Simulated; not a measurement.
**Boltzmann transport of Ti₂C at constant τ**

Method: DFT PBE, scalar-relativistic, plane waves, PAW. Plane waves to 420 eV; Γ-centred k mesh 18×18×18; Fermi-Dirac smearing of 0.15 eV. No spin polarisation.

Relaxed structure:
```yaml
crystal:
  lattice:
    - [1.54197, 0.89026, 4.83883]
    - [-1.54197, 0.89026, 4.83883]
    - [0.00000, -1.78051, 4.83883]
  atoms:
    - { symbol: Ti, position: [0.24531, 0.24531, 0.24531] }
    - { symbol: Ti, position: [0.75469, 0.75469, 0.75469] }
    - { symbol: C, position: [0.50000, 0.50000, 0.50000] }
```

In a metal these results depend on the k mesh and the smearing.

Constant relaxation time and rigid bands. The levels are interpolated over the whole zone and filled by a Fermi function at the stated temperature, with the chemical potential set by the electron count. Seebeck coefficients of a few μV/K are small differences and uncertain even in sign.

Task: Give the Drude plasma energies, the density of states at the chemical potential and σ/τ at 300 K.

Result:
```
Plasma energy xx, yy, zz                : 3.89, 3.89, 2.85 eV
Density of states (thermally broadened) : 2.02 states/eV/cell
Conductivity over τ, xx, yy, zz         : 3.1, 3.1, 1.7 ×10²⁰ (Ω·m·s)⁻¹
```

Task: And the Seebeck coefficient (μV/K)?

Result:
| T (K) | Sxx | Syy | Szz |
| --- | --- | --- | --- |
| 300 | -8.2 | -8.2 | -38.0 |
| 600 | -14.8 | -14.8 | -66.6 |
| 900 | -16.9 | -16.9 | -81.7 |

Whether Ti2C exists in this form wasn't checked.

Cost: 1 run of about 11 core-minutes, on AMD EPYC 7R43 (Zen 3) (shared hosts).